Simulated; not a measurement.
# Structure search for LiBe

Level of theory: DFT PBE, scalar-relativistic, plane waves, PAW. Settings: cutoff 420 eV, Γ-centred meshes spaced at most about 0.3 Å⁻¹, and about 0.25 Å⁻¹ or finer for metals (2π included), Gaussian smearing. No spin polarisation.

Energies over the elements count from the elements' standard structures at the same level, with no fitted energy shifts.

All energies are static (0 K, no zero-point motion). Only the structures computed here compete, so a lower one can exist. For metals, differences of a few meV/atom aren't resolved.

Invented guesses and database cells were relaxed alike, and ends that match in structure were merged. ΔE counts from the first row. Coordination counts all near atoms (those within 1.25 times the shortest distance at each site; a plus sign parts nearer from farther groups; a slash parts the counts of unlike sites). The ends were matched against large subsets of the Crystallography Open Database and the Materials Project, so a missing match doesn't prove that a structure is unreported.

```csv
#,reached from,type and space group,atoms,Å³/atom,coordination,ΔE (meV/atom),gap on mesh (eV),in databases
1,a Materials Project cell (its symmetry changed),Pmmn (No. 59),4,12.1,"Li 9+4, Be 4+6",0,0.00,"Materials Project, symmetry changed"
2,random cell without symmetry,C2/m (No. 12),8,11.4,"Li 12/8+4/13, Be 8/10",48,0.00,no match
3,close-packed layers stacked ABAB,P-3m1 (No. 164),4,11.2,"Li 9+3, Be 12",102,0.00,no match
4,"a relaxed cell, shaken at random and relaxed again",P1 (No. 1),2,10.8,"Li 12, Be 12",118,0.00,no match
5,FeO type (R-3m),"CuPt (L1_1), R-3m (No. 166)",2,10.8,"Li 12, Be 12",125,0.00,no match
6,tungsten carbide type (P-6m2),P-6m2 (No. 187),2,10.8,"Li 12, Be 12",130,0.00,no match
7,random cell,"zinc blende, F-43m (No. 216)",2,21.1,"Li 4, Be 4",1259,0.00,no match
```

The lowest: Space group Pmmn (No. 59), orthorhombic, a = 2.628 Å, b = 2.714 Å, c = 6.792 Å. Li is surrounded by 5 Be at 2.57–2.70 Å, 4 Li at 2.63–2.71 Å and 4 Li at 3.02 Å; Be has 4 Be at 2.12 Å, 5 Li at 2.57–2.70 Å and 4 Be at 2.63–2.71 Å. Its energy over the elements is +0.14 eV/atom. It can't be a ground state, since the elements alone are lower. Materials Project cells can be hypothetical, and an observed structure of this formula, if there is one, may be missing.

```
Li Be
1.0
     2.62835    0.00000    0.00000
     0.00000    2.71392    0.00000
     0.00000    0.00000    6.79156
Li Be
2 2
Cartesian
  1.3142 0.0000 1.1800
  0.0000 1.3570 5.6115
  1.3142 0.0000 3.8756
  0.0000 1.3570 2.9159
```

The second: Space group C2/m (No. 12), monoclinic, a = 7.846 Å, b = 3.872 Å, c = 6.534 Å, β = 113.8°. Around Li on a site of symmetry 2/m lie 6 Be at 2.24–2.28 Å, 2 Li at 2.40 Å and 4 Be at 2.69 Å; Li on a site of symmetry m is surrounded by 1 Li at 2.40 Å, 3 Be at 2.50–2.54 Å, 3 Li at 2.58–2.60 Å, 4 Be at 2.74–2.91 Å and 2 Li at 2.78 Å; Li on a second site of symmetry 2/m has 2 Be at 2.52 Å, 6 Li at 2.58–2.60 Å and 4 Be at 2.82 Å; Be on its first site is surrounded by 1 Be at 2.12 Å, 1 Li at 2.24 Å, 3 Be at 2.32–2.34 Å, 3 Li at 2.52–2.54 Å, 2 Be at 2.58 Å, 2 Li at 2.69 Å and 1 Li at 2.91 Å; 1 more site not described. Counting all near atoms, the first has Li 9+4, Be 4+6 and the second has Li 12/8+4/13, Be 8/10. Cells relaxed within their symmetry can be saddle points. Some structure types and database cells were kept out of the candidates from the start, so a known form may be missing.
